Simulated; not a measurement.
# Bi2Pd: pressure against volume

A database entry relaxed whole under r2SCAN (C2/m):

```
CELL_PARAMETERS angstrom
6.41559 -2.15066 -0.02280
6.41559 2.15066 -0.02280
-1.26247 0.00000 5.57552
ATOMIC_POSITIONS crystal
Bi 0.16141 0.16141 0.31571
Bi 0.83859 0.83859 0.68429
Bi 0.57084 0.57084 0.79399
Bi 0.42916 0.42916 0.20601
Pd 0.22045 0.22045 0.82907
Pd 0.77955 0.77955 0.17093
```

The cell was scaled uniformly, its shape held, and the atoms relaxed at each volume with plane-wave PAW DFT (r2SCAN, 500 eV, 7×7×5 Γ-centred mesh, fermi-dirac occupations of width 0.100 eV; no spin, no spin-orbit coupling). One row is withheld.

```json
{"volume (Å³/atom)": "24.085", "energy over the lowest (meV/atom)": "22.7", "pressure (GPa)": "4.83"}
{"volume (Å³/atom)": "24.598", "energy over the lowest (meV/atom)": "10.1", "pressure (GPa)": "3.07"}
{"volume (Å³/atom)": "25.110", "energy over the lowest (meV/atom)": "2.8", "pressure (GPa)": "1.56"}
{"volume (Å³/atom)": "25.623", "energy over the lowest (meV/atom)": "0.0", "pressure (GPa)": "0.26"}
{"volume (Å³/atom)": "26.135", "energy over the lowest (meV/atom)": "1.0", "pressure (GPa)": "-0.82"}
{"volume (Å³/atom)": "26.647", "energy over the lowest (meV/atom)": "?", "pressure (GPa)": "?"}
{"volume (Å³/atom)": "27.160", "energy over the lowest (meV/atom)": "11.9", "pressure (GPa)": "-2.45"}
```

Fit the pressures of the other rows to the third-order Birch-Murnaghan form.

With f = [(V₀/V)^(2/3) − 1]/2 and P = 3B₀f(1 + 2f)^(5/2)[1 + 3(B₀′ − 4)f/2], least squares gives V₀ = 25.74 Å³ an atom, B₀ = 56.6 GPa and B₀′ = 7.7; the rows miss the fit by 0.02 GPa. The slope of the energies differs from these pressures by less than 0.05 GPa.

What does the withheld row hold?

The fit gives -1.71 GPa at 26.647 Å³; the run gave -1.70 GPa and 5.1 meV an atom.

Caveats: the shape of the cell was held, so B₀ is an upper bound where the axes differ in stiffness; 0 K, fixed nuclei; the symmetry was kept, and this need not be the phase that is stable at 0 K; one mesh for all volumes; pressure is positive in compression.

Timing: 8 timed runs behind this (inputs of 6 atoms) took 40 to 71 s of wall time each (median 63 s), on 2 threads of AMD EPYC 9R45 (Zen 5). Launch command: `dft run input.yaml --threads 2 --pin off --max-ram 5632MiB --backend cpu --events-out ev --progress --plain --runs-dir out`. The hosts were shared with other jobs. The program was a development build.
